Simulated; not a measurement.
**What moves the pressure of LiHg?**

```
CELL_PARAMETERS angstrom
3.28700 0.00000 0.00000
0.00000 3.28700 0.00000
0.00000 0.00000 3.28700
ATOMIC_POSITIONS crystal
Li 0.00000 0.00000 0.00000
Hg 0.50000 0.50000 0.50000
```

Atom numbers follow the list: Li1, Hg2.

Conventional cell: a = 3.287 Å, b = 3.287 Å, c = 3.287 Å, α = 90.00°, β = 90.00°, γ = 90.00°. Li (atom 1) is surrounded by 8 Hg at 2.85 Å. Hg (atom 2) has 8 Li at 2.85 Å as nearest neighbours.

The cell is COD entry 9008816, as deposited and not checked against the literature; nothing was relaxed.

Level of theory: DFT, PBE, all-electron LAPW, scalar-relativistic.

Settings: a Γ-centred 12×12×12 k mesh, Fermi–Dirac smearing of 0.05 eV, basis error target 0.25 meV/atom, no spin polarisation.

Spin–orbit coupling is off unless a change turns it on.

In this reference run the pressure is 1.7 GPa (positive in compression). Each change below is made alone, on the same k mesh, with fractional coordinates held unless an atom is moved; x, y and z are the Cartesian axes.

(1) Order the changes by the shift of the pressure, most negative first.
A. functional lda
B. functional pbesol
C. functional r2scan
D. atom 1 (Li) moved by (0.0173, 0.0173, 0.0173) Å
E. no relativity
F. volume scaled by 1.025

Answers

(1) A (-5.0 GPa), B (-2.7 GPa), C (-1.4 GPa), F (-0.9 GPa), D (0.0 GPa), E (+5.2 GPa).

Run times: 7 timed runs behind this (inputs of 2 atoms) needed 10 to 56 s of wall time each (median 17 s), on one thread of AMD EPYC 9R14 (Zen 4) or Arm Neoverse V1 (where recorded). Some hosts were shared with other jobs. The program was a development build.
